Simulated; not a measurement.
# CrB: moment against volume

At what volume does CrB lose its moments? The runs shown use PAW.

Program: an electronic-structure code. Level of theory: DFT, PBE, PAW with the program's default frozen-core files, scalar-relativistic. These are calculated values, not measurements.

**Experimental background.**

CrB is a metallic boride in which zigzag chains of covalently bonded boron run along the short c axis between chromium atoms. In the standard Cmcm setting, a compiled cell has a = 2.969 Å, b = 7.858 Å and c = 2.932 Å [3]; a second reference work gives c = 2.935 Å [2]. Zero-point motion and thermal expansion make a room-temperature cell larger than a static one, by roughly a few tenths of a percent in each edge, which exceeds the difference between the two c values.

The compiled cell, filled with four formula units, implies a density of about 6.1 g/cm³. The compiled densities are 6.05 g/cm³ [6], 6.11 g/cm³, listed for abrasive powder [5], and 6.2 g/cm³, from an old compilation [4]. These compiled figures suit a coarse check of the structure, not a fine test of a functional.

The stability of the compound against its elements appears in the compiled enthalpy of formation, −75.31 kJ/mol at 298 K [1]. This equals −18 kcal/mol, so its decimals probably come from unit conversion.

Local measurements come from a laminated nanopowder made from CrO₃ and NaBH₄ at 500 °C. High-resolution electron microscopy shows fringes 0.277 nm apart, assigned to (110) planes [7], in keeping with the compiled cell. In photoemission, with C 1s set at 284.8 eV, the Cr⁰ component of Cr 2p lies at 574.1 eV, beside components ascribed to Cr³⁺ and hydroxide [7]. B 1s peaks at 187.5 and 188.5 eV are assigned to B–Cr and B–B bonds [7]. That division is doubtful for the ideal crystal, whose single boron site has both kinds of neighbour.

Sources

[1] a printed reference work, on formation enthalpies and heat capacities of ceramic compounds
[2] a printed reference work, on crystal structure data of inorganic compounds
[3] a printed reference work, on properties of hard and protective coating materials
[4] a printed reference work, on properties of refractory metals and hard compounds
[5] a printed reference work, on chemical vapour deposition of diamond films
[6] a printed reference work, on properties of refractory carbides, nitrides, borides and silicides
[7] "Dually Sulphophilic Chromium Boride Nanocatalyst Boosting Sulfur Conversion Kinetics Toward High‐Performance Lithium–Sulfur Batteries" (2023, doi:10.1002/advs.202303830)

The runs below aren't set against these values.

**1. Starting point**

Symmetry: Cmcm, No. 63, orthorhombic system. Conventional cell: a = 2.969 Å, b = 7.858 Å, c = 2.932 Å, α = 90.00°, β = 90.00°, γ = 90.00°. Cr (site symmetry m2m) has 7 B at 2.18 to 2.28 Å as nearest neighbours. B (site symmetry m2m) has 2 B at 1.79 Å and 7 Cr at 2.18 to 2.28 Å as nearest neighbours.

As a file:

```cif
data_structure
_symmetry_space_group_name_H-M 'P 1'
_symmetry_Int_Tables_number 1
_cell_length_a 4.2001
_cell_length_b 4.2001
_cell_length_c 2.9320
_cell_angle_alpha 90.000
_cell_angle_beta 90.000
_cell_angle_gamma 138.604
_cell_volume 34.20
loop_
_atom_site_label
_atom_site_type_symbol
_atom_site_fract_x
_atom_site_fract_y
_atom_site_fract_z
_atom_site_occupancy
Cr1 Cr 0.85550 0.14450 0.25000 1
Cr2 Cr 0.14450 0.85550 0.75000 1
B1 B 0.56500 0.43500 0.25000 1
B2 B 0.43500 0.56500 0.75000 1
```

Atoms are numbered in the order of the input: Cr1, Cr2, B3, B4.

**2. Free moments from the typed start, PAW**

File input.yaml:

```yaml
crystal:
  lattice:
    - [1.4845, -3.929, 0.0]
    - [1.4845, 3.929, 0.0]
    - [0.0, 0.0, 2.932]
  atoms:
    - { symbol: Cr, position: [0.8555, 0.1445, 0.25], spin: 3.0 }
    - { symbol: Cr, position: [0.1445, 0.8555, 0.75], spin: 3.0 }
    - { symbol: B, position: [0.565, 0.435, 0.25] }
    - { symbol: B, position: [0.435, 0.565, 0.75] }
magnetization:
  spin_polarized: true
kpoints:
  mp_grid: { grid: [10, 10, 10] }
scf:
  occupations: { method: fermi_dirac, width: 0.1 }
hamiltonian:
  xc: pbe
  pseudopotentials: { kind: paw }
output:
  forces: true
  stress: true
  eigenvalues: true
  populations: true
```

Run with:

```sh
> dft run input.yaml --threads 2 --pin off --max-ram 6144MiB --backend cpu --events-out ev --progress --plain --runs-dir out
```

Output, cut to the lines that bear on the results:

```text
[...]
Pseudopotentials: kind: paw
Pseudopotential: Cr, paw, valence charge 14, recommended cutoff 420 eV (normal)
Pseudopotential: B, paw, valence charge 3, recommended cutoff 420 eV (normal)
Functional definition: PBE
[...]
Crystal: 4 atoms, lattice volume = 34.202 Å³
Basis set: ecut = 420 eV, 637 PW (Γ), exchange–correlation on 60×60×40 points (8 copies of the dense FFT grid, shifted against one another)
Bands: 24, of which v1, the nominal top of the filled ones, is band 17 counted from 1 (16 counted from 0)
Symmetry: 8 space group operations
Space group: Cmcm (ITA 63), of the structure as read, at distance tolerance 3.2e-5 Å
Magnetic group: BNS 63.457 (UNI 555), of the structure as read, at distance tolerance 3.2e-5 Å
k-points: 186 of 1000
[...]
Starting moments: Σ|m| = 6 μB on 2 of 4 sites
[...]
WARN: the starting moments were not kept: the SCF closed with an absolute magnetisation of 8.3e-7 μB, where they sum to 6 μB in size (2 sites). That is at most 0.1 of that sum. Measured as dr2_m measures the in/out step, that magnetisation stands 2.9e-13 eV from none, at or under the [...]
E sigma→0 (E₀):  -7069.412242 eV
Entropy (-TS):   -0.095457 eV (-23.864 meV/atom)
Fermi energy:    17.738327 eV
[...]
--- Forces (eV/Å), atoms counted from 1 ---
  atom   1  Cr     0.00000000    -0.00078869     0.00000000
  atom   2  Cr    -0.00000000     0.00078869    -0.00000000
  atom   3  B      0.00000000     0.04630424     0.00000000
  atom   4  B     -0.00000000    -0.04630424    -0.00000000
[...]
--- Stress (GPa, compression-positive) ---
       -8.113321       0.000000       0.000000
        0.000000      -4.864564      -0.000000
        0.000000      -0.000000      -6.219359
  P = ⅓ Tr σ = -6.3991 GPa (-63.991 kbar)
--- Band table (eV; the first three rows and the last of 372) ---
[... band rows left out ...]
[...]
--- Löwdin populations: 4 sites ---
  site symbol       q [e]    m [muB]
     0     Cr     13.4589     0.0000
     1     Cr     13.4589     0.0000
     2      B      3.4849    -0.0000
     3      B      3.4849    -0.0000
  spilling = 0.003306 (of n_electrons = 34.000000)
```

It took 15 s on 2 threads of Arm Neoverse V1, shared host; peak memory 0.52 GiB.

Result: total moment 0.00 μB; site moments Cr1 0.00, Cr2 0.00, B3 0.00, B4 0.00 μB; pressure -6.40 GPa; no gap.

**3. No spin polarisation, PAW**

File input.yaml:

```yaml
crystal:
  lattice:
    - [1.4845, -3.929, 0.0]
    - [1.4845, 3.929, 0.0]
    - [0.0, 0.0, 2.932]
  atoms:
    - { symbol: Cr, position: [0.8555, 0.1445, 0.25] }
    - { symbol: Cr, position: [0.1445, 0.8555, 0.75] }
    - { symbol: B, position: [0.565, 0.435, 0.25] }
    - { symbol: B, position: [0.435, 0.565, 0.75] }
kpoints:
  mp_grid: { grid: [10, 10, 10] }
scf:
  occupations: { method: fermi_dirac, width: 0.1 }
hamiltonian:
  xc: pbe
  pseudopotentials: { kind: paw }
output:
  forces: true
  stress: true
  eigenvalues: true
```

Run with:

```sh
> dft run input.yaml --threads 2 --pin off --max-ram 6144MiB --backend cpu --events-out ev --progress --plain --runs-dir out
```

Output, cut to the lines that bear on the results:

```text
[...]
[... 4 set-up lines as earlier in the session ...]
[...]
Crystal: 4 atoms, lattice volume = 34.202 Å³
Basis set: ecut = 420 eV, 637 PW (Γ), exchange–correlation on 60×60×40 points (8 copies of the dense FFT grid, shifted against one another)
[...]
  atom   2  Cr    -0.00000000     0.00059608    -0.00000000
  atom   3  B      0.00000000     0.04619176     0.00000000
  atom   4  B     -0.00000000    -0.04619176    -0.00000000
[...]
--- Stress (GPa, compression-positive) ---
       -8.113593       0.000000       0.000000
        0.000000      -4.863863      -0.000000
        0.000000      -0.000000      -6.219228
  P = ⅓ Tr σ = -6.3989 GPa (-63.989 kbar)
--- Band table (eV; the first three rows and the last of 186) ---
[... band rows left out ...]
[...]
```

Wall time 3.6 s (2 threads of Arm Neoverse V1, shared host); peak memory 0.39 GiB.

Result: pressure -6.40 GPa; no gap.

**4. Volume scaled by 0.66, PAW**

File input.yaml:

```yaml
crystal:
  lattice:
    - [1.2924929428, -3.4208183039, 0.0]
    - [1.2924929428, 3.4208183039, 0.0]
    - [0.0, 0.0, 2.552771511]
  atoms:
    - { symbol: Cr, position: [0.8555, 0.1445, 0.25], spin: 3.0 }
    - { symbol: Cr, position: [0.1445, 0.8555, 0.75], spin: 3.0 }
    - { symbol: B, position: [0.565, 0.435, 0.25] }
    - { symbol: B, position: [0.435, 0.565, 0.75] }
magnetization:
  spin_polarized: true
kpoints:
  mp_grid: { grid: [10, 10, 10] }
scf:
  occupations: { method: fermi_dirac, width: 0.1 }
hamiltonian:
  xc: pbe
  pseudopotentials: { kind: paw }
output:
  forces: true
  stress: true
  eigenvalues: true
  populations: true
```

Run with:

```sh
> dft run input.yaml --threads 2 --pin off --max-ram 6144MiB --backend cpu --events-out ev --progress --plain --runs-dir out
```

Output, cut to the lines that bear on the results:

```text
[...]
[... 4 set-up lines as earlier in the session ...]
[...]
Crystal: 4 atoms, lattice volume = 22.574 Å³
Basis set: ecut = 420 eV, 447 PW (Γ), exchange–correlation on 50×50×36 points (8 copies of the dense FFT grid, shifted against one another)
Bands: 24, of which v1, the nominal top of the filled ones, is band 17 counted from 1 (16 counted from 0)
[... 1 set-up line as earlier in the session ...]
[...]
WARN: the starting moments were not kept: the SCF closed with an absolute magnetisation of 6.0e-7 μB, where they sum to 6 μB in size (2 sites). That is at most 0.1 of that sum. Measured as dr2_m measures the in/out step, that magnetisation stands 8.5e-14 eV from none, at or under the [...]
  atom   4  B      0.00000000     1.07884947     0.00000000
[...]
--- Stress (GPa, compression-positive) ---
      249.741149       0.000000       0.000000
        0.000000     276.678310       0.000000
        0.000000       0.000000     263.961731
  P = ⅓ Tr σ = 263.4604 GPa (2634.604 kbar)
--- Band table (eV; the first three rows and the last of 372) ---
[... band rows left out ...]
[...]
--- Löwdin populations: 4 sites ---
  site symbol       q [e]    m [muB]
     0     Cr     13.5623     0.0000
     1     Cr     13.5623     0.0000
     2      B      3.3743    -0.0000
     3      B      3.3743    -0.0000
  spilling = 0.003727 (of n_electrons = 34.000000)
```

It took 12 s on 2 threads of Arm Neoverse V1, shared host; peak memory 0.47 GiB.

In short: total moment 0.00 μB; site moments Cr1 0.00, Cr2 0.00, B3 0.00, B4 0.00 μB; pressure 263.46 GPa; no gap.

**5. Volume scaled by 0.66, no spin polarisation, PAW**

File input.yaml:

```yaml
crystal:
  lattice:
    - [1.2924929428, -3.4208183039, 0.0]
    - [1.2924929428, 3.4208183039, 0.0]
    - [0.0, 0.0, 2.552771511]
  atoms:
    - { symbol: Cr, position: [0.8555, 0.1445, 0.25] }
    - { symbol: Cr, position: [0.1445, 0.8555, 0.75] }
    - { symbol: B, position: [0.565, 0.435, 0.25] }
    - { symbol: B, position: [0.435, 0.565, 0.75] }
kpoints:
  mp_grid: { grid: [10, 10, 10] }
scf:
  occupations: { method: fermi_dirac, width: 0.1 }
hamiltonian:
  xc: pbe
  pseudopotentials: { kind: paw }
output:
  forces: true
  stress: true
  eigenvalues: true
```

Run with:

```sh
> dft run input.yaml --threads 2 --pin off --max-ram 6144MiB --backend cpu --events-out ev --progress --plain --runs-dir out
```

Output, cut to the lines that bear on the results:

```text
[...]
[... 4 set-up lines as earlier in the session ...]
[...]
Crystal: 4 atoms, lattice volume = 22.574 Å³
Basis set: ecut = 420 eV, 447 PW (Γ), exchange–correlation on 50×50×36 points (8 copies of the dense FFT grid, shifted against one another)
[...]
  atom   2  Cr     0.00000000    -2.27908188     0.00000000
  atom   3  B      0.00000000    -1.07889440     0.00000000
  atom   4  B      0.00000000     1.07889440     0.00000000
[...]
--- Stress (GPa, compression-positive) ---
      249.742169       0.000000       0.000000
        0.000000     276.678697       0.000000
        0.000000       0.000000     263.961527
  P = ⅓ Tr σ = 263.4608 GPa (2634.608 kbar)
--- Band table (eV; the first three rows and the last of 186) ---
[... band rows left out ...]
[...]
```

It took 3.2 s on 2 threads of Arm Neoverse V1, shared host; peak memory 0.36 GiB.

Result: pressure 263.46 GPa; no gap.

**6. Volume scaled by 0.74, PAW**

File input.yaml:

```yaml
crystal:
  lattice:
    - [1.3427364398, -3.5537968826, 0.0]
    - [1.3427364398, 3.5537968826, 0.0]
    - [0.0, 0.0, 2.6520062254]
  atoms:
    - { symbol: Cr, position: [0.8555, 0.1445, 0.25], spin: 3.0 }
    - { symbol: Cr, position: [0.1445, 0.8555, 0.75], spin: 3.0 }
    - { symbol: B, position: [0.565, 0.435, 0.25] }
    - { symbol: B, position: [0.435, 0.565, 0.75] }
magnetization:
  spin_polarized: true
kpoints:
  mp_grid: { grid: [10, 10, 10] }
scf:
  occupations: { method: fermi_dirac, width: 0.1 }
hamiltonian:
  xc: pbe
  pseudopotentials: { kind: paw }
output:
  forces: true
  stress: true
  eigenvalues: true
  populations: true
```

Run with:

```sh
> dft run input.yaml --threads 2 --pin off --max-ram 6144MiB --backend cpu --events-out ev --progress --plain --runs-dir out
```

Output, cut to the lines that bear on the results:

```text
[...]
[... 4 set-up lines as earlier in the session ...]
[...]
Crystal: 4 atoms, lattice volume = 25.310 Å³
Basis set: ecut = 420 eV, 503 PW (Γ), exchange–correlation on 54×54×36 points (8 copies of the dense FFT grid, shifted against one another)
Bands: 24, of which v1, the nominal top of the filled ones, is band 17 counted from 1 (16 counted from 0)
[... 1 set-up line as earlier in the session ...]
[...]
WARN: the starting moments were not kept: the SCF closed with an absolute magnetisation of 1.0e-6 μB, where they sum to 6 μB in size (2 sites). That is at most 0.1 of that sum. Measured as dr2_m measures the in/out step, that magnetisation stands 3.4e-13 eV from none, at or under the [...]
  atom   4  B      0.00000000     0.71925676     0.00000000
[...]
--- Stress (GPa, compression-positive) ---
      139.763332       0.000000       0.000000
        0.000000     157.254583       0.000000
        0.000000       0.000000     149.973800
  P = ⅓ Tr σ = 148.9972 GPa (1489.972 kbar)
--- Band table (eV; the first three rows and the last of 372) ---
[... band rows left out ...]
[...]
--- Löwdin populations: 4 sites ---
  site symbol       q [e]    m [muB]
     0     Cr     13.5261     0.0000
     1     Cr     13.5261     0.0000
     2      B      3.4143    -0.0000
     3      B      3.4143    -0.0000
  spilling = 0.003508 (of n_electrons = 34.000000)
```

It took 13 s on 2 threads of Arm Neoverse V1, shared host; peak memory 0.48 GiB.

In short: total moment 0.00 μB; site moments Cr1 0.00, Cr2 0.00, B3 0.00, B4 0.00 μB; pressure 149.00 GPa; no gap.

**7. Volume scaled by 0.74, no spin polarisation, PAW**

File input.yaml:

```yaml
crystal:
  lattice:
    - [1.3427364398, -3.5537968826, 0.0]
    - [1.3427364398, 3.5537968826, 0.0]
    - [0.0, 0.0, 2.6520062254]
  atoms:
    - { symbol: Cr, position: [0.8555, 0.1445, 0.25] }
    - { symbol: Cr, position: [0.1445, 0.8555, 0.75] }
    - { symbol: B, position: [0.565, 0.435, 0.25] }
    - { symbol: B, position: [0.435, 0.565, 0.75] }
kpoints:
  mp_grid: { grid: [10, 10, 10] }
scf:
  occupations: { method: fermi_dirac, width: 0.1 }
hamiltonian:
  xc: pbe
  pseudopotentials: { kind: paw }
output:
  forces: true
  stress: true
  eigenvalues: true
```

Run with:

```sh
> dft run input.yaml --threads 2 --pin off --max-ram 6144MiB --backend cpu --events-out ev --progress --plain --runs-dir out
```

Output, cut to the lines that bear on the results:

```text
[...]
[... 4 set-up lines as earlier in the session ...]
[...]
Crystal: 4 atoms, lattice volume = 25.310 Å³
Basis set: ecut = 420 eV, 503 PW (Γ), exchange–correlation on 54×54×36 points (8 copies of the dense FFT grid, shifted against one another)
[...]
  atom   2  Cr     0.00000000    -1.42479391     0.00000000
  atom   3  B      0.00000000    -0.71932191     0.00000000
  atom   4  B      0.00000000     0.71932191     0.00000000
[...]
--- Stress (GPa, compression-positive) ---
      139.762726       0.000000       0.000000
        0.000000     157.254372       0.000000
        0.000000       0.000000     149.973464
  P = ⅓ Tr σ = 148.9969 GPa (1489.969 kbar)
--- Band table (eV; the first three rows and the last of 186) ---
[... band rows left out ...]
[...]
```

Wall time 3 s (2 threads of Arm Neoverse V1, shared host); peak memory 0.37 GiB.

Result: pressure 149.00 GPa; no gap.

**8. Volume scaled by 0.8, PAW**

File input.yaml:

```yaml
crystal:
  lattice:
    - [1.3780877247, -3.6473605054, 0.0]
    - [1.3780877247, 3.6473605054, 0.0]
    - [0.0, 0.0, 2.721827692]
  atoms:
    - { symbol: Cr, position: [0.8555, 0.1445, 0.25], spin: 3.0 }
    - { symbol: Cr, position: [0.1445, 0.8555, 0.75], spin: 3.0 }
    - { symbol: B, position: [0.565, 0.435, 0.25] }
    - { symbol: B, position: [0.435, 0.565, 0.75] }
magnetization:
  spin_polarized: true
kpoints:
  mp_grid: { grid: [10, 10, 10] }
scf:
  occupations: { method: fermi_dirac, width: 0.1 }
hamiltonian:
  xc: pbe
  pseudopotentials: { kind: paw }
output:
  forces: true
  stress: true
  eigenvalues: true
  populations: true
```

Run with:

```sh
> dft run input.yaml --threads 2 --pin off --max-ram 6144MiB --backend cpu --events-out ev --progress --plain --runs-dir out
```

Output, cut to the lines that bear on the results:

```text
[...]
[... 4 set-up lines as earlier in the session ...]
[...]
Crystal: 4 atoms, lattice volume = 27.362 Å³
Basis set: ecut = 420 eV, 541 PW (Γ), exchange–correlation on 54×54×40 points (8 copies of the dense FFT grid, shifted against one another)
Bands: 24, of which v1, the nominal top of the filled ones, is band 17 counted from 1 (16 counted from 0)
[... 1 set-up line as earlier in the session ...]
[...]
WARN: the starting moments were not kept: the SCF closed with an absolute magnetisation of 1.4e-6 μB, where they sum to 6 μB in size (2 sites). That is at most 0.1 of that sum. Measured as dr2_m measures the in/out step, that magnetisation stands 7.4e-13 eV from none, at or under the [...]
  atom   4  B      0.00000000     0.49616509     0.00000000
[...]
--- Stress (GPa, compression-positive) ---
       85.153416       0.000000       0.000000
        0.000000      97.666360       0.000000
        0.000000       0.000000      92.889200
  P = ⅓ Tr σ = 91.9030 GPa (919.030 kbar)
--- Band table (eV; the first three rows and the last of 372) ---
[... band rows left out ...]
[...]
--- Löwdin populations: 4 sites ---
  site symbol       q [e]    m [muB]
     0     Cr     13.5049     0.0000
     1     Cr     13.5049     0.0000
     2      B      3.4372    -0.0000
     3      B      3.4372    -0.0000
  spilling = 0.003409 (of n_electrons = 34.000000)
```

Run time: 13 s. Hardware: 2 threads of Arm Neoverse V1, shared host; peak memory 0.49 GiB.

In short: total moment 0.00 μB; site moments Cr1 0.00, Cr2 0.00, B3 0.00, B4 0.00 μB; pressure 91.90 GPa; no gap.

**9. Volume scaled by 0.8, no spin polarisation, PAW**

File input.yaml:

```yaml
crystal:
  lattice:
    - [1.3780877247, -3.6473605054, 0.0]
    - [1.3780877247, 3.6473605054, 0.0]
    - [0.0, 0.0, 2.721827692]
  atoms:
    - { symbol: Cr, position: [0.8555, 0.1445, 0.25] }
    - { symbol: Cr, position: [0.1445, 0.8555, 0.75] }
    - { symbol: B, position: [0.565, 0.435, 0.25] }
    - { symbol: B, position: [0.435, 0.565, 0.75] }
kpoints:
  mp_grid: { grid: [10, 10, 10] }
scf:
  occupations: { method: fermi_dirac, width: 0.1 }
hamiltonian:
  xc: pbe
  pseudopotentials: { kind: paw }
output:
  forces: true
  stress: true
  eigenvalues: true
```

Run with:

```sh
> dft run input.yaml --threads 2 --pin off --max-ram 6144MiB --backend cpu --events-out ev --progress --plain --runs-dir out
```

Output, cut to the lines that bear on the results:

```text
[...]
[... 4 set-up lines as earlier in the session ...]
[...]
Crystal: 4 atoms, lattice volume = 27.362 Å³
Basis set: ecut = 420 eV, 541 PW (Γ), exchange–correlation on 54×54×40 points (8 copies of the dense FFT grid, shifted against one another)
[...]
  atom   2  Cr     0.00000000    -0.95624103     0.00000000
  atom   3  B      0.00000000    -0.49606865     0.00000000
  atom   4  B      0.00000000     0.49606865     0.00000000
[...]
--- Stress (GPa, compression-positive) ---
       85.153604       0.000000       0.000000
        0.000000      97.665515       0.000000
        0.000000       0.000000      92.888641
  P = ⅓ Tr σ = 91.9026 GPa (919.026 kbar)
--- Band table (eV; the first three rows and the last of 186) ---
[... band rows left out ...]
[...]
```

Run time: 3.1 s. Hardware: 2 threads of Arm Neoverse V1, shared host; peak memory 0.38 GiB.

Result: pressure 91.90 GPa; no gap.

[end of part 1 of 3]
